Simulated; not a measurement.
**WO3: ¹⁷O NMR of the central transition**

Cell: a COD entry whose atoms were relaxed with PBE, the cell held.

```
W O
1.0
     7.57000    0.00000    0.00000
     0.00000    7.34100    0.00000
     0.00000    0.00000    7.75400
W O
8 24
Direct
  0.03224 0.25000 0.46672
  0.46776 0.75000 0.96672
  0.53224 0.25000 0.03328
  0.96776 0.75000 0.53328
  0.03227 0.25000 0.96674
  0.46773 0.75000 0.46674
  0.53227 0.25000 0.53326
  0.96773 0.75000 0.03326
  0.01847 0.25000 0.73984
  0.48153 0.75000 0.23984
  0.51847 0.25000 0.76016
  0.98153 0.75000 0.26016
  0.00000 0.00000 0.00000
  0.50000 0.00000 0.50000
  0.50000 0.50000 0.50000
  0.00000 0.50000 0.00000
  0.00000 0.00000 0.50000
  0.50000 0.00000 0.00000
  0.50000 0.50000 0.00000
  0.00000 0.50000 0.50000
  0.01850 0.25000 0.23979
  0.48150 0.75000 0.73979
  0.51850 0.25000 0.26021
  0.98150 0.75000 0.76021
  0.26614 0.25000 0.99660
  0.23386 0.75000 0.49660
  0.76614 0.25000 0.50340
  0.73386 0.75000 0.00340
  0.26607 0.25000 0.49666
  0.23393 0.75000 0.99666
  0.76607 0.25000 0.00334
  0.73393 0.75000 0.50334
```

Atoms are numbered from 1 in the order listed; like atoms form one site, named after its first atom.

Method: Kohn–Sham DFT, PBE, plane waves and PAW, scalar-relativistic, 420 eV cutoff, Γ-centred 3×3×3 k-points, Fermi–Dirac smearing 0.02 eV.

¹⁷O has I = 5/2 and Q = -25.58 mb (Pyykkö 2018); at 16.4 T its Larmor frequency is ν₀ = 94.7 MHz. Only the quadrupole interaction is simulated: positions count from each site's isotropic chemical shift, and J coupling is left out, as are shift anisotropy and dipolar coupling, which fast spinning averages.

Problem. Give C_Q, η, the quadrupolar product P_Q = |C_Q|(1 + η²/3)^½, the second-order isotropic shift and the breadth of the pattern (fast magic-angle spinning) for each O site.

Solution. 

| site | first shell | C_Q (MHz) | η | P_Q (MHz) | δ_QIS (ppm) | breadth (kHz) |
| --- | --- | --- | --- | --- | --- | --- |
| O9 | 2 W at 1.76–2.12 Å, angle 174° | -1.30 | 0.27 | 1.32 | -1.16 | 0.252 |
| O13 | 2 W at 1.87 Å, angle 180° | -3.38 | 0.14 | 3.39 | -7.68 | 1.62 |
| O25 | 2 W at 1.79–2.03 Å, angle 179° | -2.16 | 0.46 | 2.23 | -3.34 | 0.733 |

δ_QIS = −(ν_Q²/30ν₀²)[I(I+1) − 3/4](1 + η²/3) × 10⁶ ppm with ν_Q = 3|C_Q|/[2I(2I−1)]; it falls as 1/B₀² in ppm, and the breadth as 1/B₀ in kHz.

At O9 V_zz points along the line of its two bonds (within 7°). At O25 V_zz points along the shorter of its two bonds, to W (within 11°).

At this cell the PBE pressure is 11 GPa, so with PBE the cell would grow if it were relaxed. The entry's cell may itself be off. Without spin–orbit coupling the gradients at and beside W can be off by some per cent, at some sites by more.

The relaxation (7 steps) took 85 s of wall time (5 min of CPU time) and 1.8 GiB at its peak, on 4 threads of Intel Xeon Platinum 8259CL CPU @ 2.50GHz (Skylake/Cascade Lake) (x86_64; 48 cores open to the job, memory cap 8.0 GiB, no GPU), a shared host with a load of 0.6 a core.
